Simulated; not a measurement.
## TiAu under changes of volume

One of the cells (17.228 Å³/atom); the others are scaled copies at fixed shape and fractional positions:

```
Au Ti
1.0
     3.25400    0.00000    0.00000
     0.00000    3.25400    0.00000
     0.00000    0.00000    3.25400
Au Ti
1 1
Direct
  0.00000 0.00000 0.00000
  0.50000 0.50000 0.50000
```

Measurements of this composition are mostly on another form, of space group No. 51.

- Program: an electronic-structure code
- Functional: PBE
- Potentials or basis: built-in PAW
- Cutoff: 420 eV (not typed: the program's choice for these potentials)
- k mesh: 8 × 8 × 8
- Occupations: fermi-dirac, width 0.05 eV
- Spin: no spin polarisation

| volume (Å³/atom) | energy over the lowest point (meV/atom) | pressure (GPa) |
| --- | --- | --- |
| 16.194 | 39.20 | 11.7 |
| 16.538 | 18.51 | 7.8 |
| 16.883 | 5.72 | 4.3 |
| 17.228 | 0.00 | 1.2 |
| 17.572 | 0.59 | -1.5 |
| 17.917 | ? | ? |
| 18.261 | 18.00 | -6.2 |

Q: What does the run at 17.917 Å³/atom give?

A: Energy over the lowest point 6.79 meV/atom; pressure -4.0 GPa.

Worked out: A Birch-Murnaghan fit of order 3 (a polynomial in V^(-2/3)) to the other rows has its minimum at 17.36 Å³/atom with B0 = V·E''(V) = 141 GPa and B' = 4.8. It gives 6.81 meV/atom at 17.917 Å³/atom, against the run's 6.79, and -dE/dV = -4.1 GPa, against -4.0.

Energies are extrapolated to zero smearing.

Timing: 7 timed runs behind this (PBE single point; inputs of 2 atoms) needed 0.83 to 1.6 s of wall time each (median 1.1 s), on 2 threads of Arm Neoverse V1. Launch command: `dft run input.yaml --threads 2 --pin off --max-ram 5120MiB --backend cpu --events-out ev --progress --plain --runs-dir out`. The hosts were shared, and the program was a development build.
